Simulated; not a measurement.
Level of theory: DFT PBE, scalar-relativistic, plane waves, PAW. All cells share a 420 eV cutoff and Γ-centred k meshes spaced at most about 0.3 Å⁻¹ (2π included). No spin polarisation.

Each guess is relaxed in cell and atoms at zero pressure, on a coarse mesh first where it starts far from rest and then on a converged one. The steps can't lower the symmetry of the start, but it can rise. Energies are static (0 K, no zero-point motion).

Two unrelaxed guesses for Li₂S:

A.

```xyz
9
Lattice="3.5829 -6.2057 0.0000 3.5829 6.2057 0.0000 0.0000 0.0000 7.8466" Properties=species:S:1:pos:R:3 pbc="T T T"
Li    4.2920   -1.2958    6.3893
Li    2.8737    1.2958    6.3893
Li    3.5829   -2.8508    3.9233
Li    3.5829    2.8508    3.9233
Li    2.8737   -1.2958    1.4574
Li    4.2920    1.2958    1.4574
S     1.7914    3.1029    5.2311
S     3.5829    0.0000    0.0000
S     1.7914   -3.1029    2.6155
```

B.

```xyz
9
Lattice="5.8320 3.3671 3.8384 -5.8320 3.3671 3.8384 0.0000 -6.7343 3.8384" Properties=species:S:1:pos:R:3 pbc="T T T"
Li    3.5673   -0.5555    3.8384
Li    0.8039    1.3924    5.7576
Li    0.8039   -1.3924    5.7576
Li   -2.2648   -2.8116    3.8384
Li   -1.3025    3.3671    3.8384
Li   -1.6078    0.0000    5.7576
S     2.5156    0.0000    5.7576
S    -1.2578    2.1786    5.7576
S    -1.2578   -2.1786    5.7576
```

**Question.** Do they relax into the same structure? If not, which is lower?

**Answer.** No. A ends lower, by 17 meV/atom. A: C222 at 38.8 Å³/atom → C222 at 40.0 Å³/atom; B: R32 at 50.3 Å³/atom → R32 at 50.3 Å³/atom. Counting S atoms around Li (those within 1.25 times the shortest such distance or 1.15 times the sum of covalent radii), the end of A and the end of B both have Li 2. End of A. Conventional cell: a = 7.219 Å, b = 12.582 Å, c = 7.937 Å. Li on a site of symmetry 1 is surrounded by 2 S at 2.26 Å; around Li on a site of symmetry 2 lie 2 S at 2.26 Å; S on a site of symmetry 2 is surrounded by 4 Li at 2.26 Å; 1 more site not described. End of B. Conventional cell: a = 11.714 Å, c = 11.429 Å. Li on its first site is surrounded by 2 S at 2.26 Å; Li on its second site is surrounded by 2 S at 2.26 Å; S has 4 Li at 2.26 Å.

Ends held by symmetry can be saddle points. Neither end is the lowest form computed: that has the anti-fluorite type, space group Fm-3m (No. 225), is reached from a cell as deposited in COD and lies 0.34 eV/atom below the better end. Some types were kept out of the candidates beforehand, so the set may lack a known form.
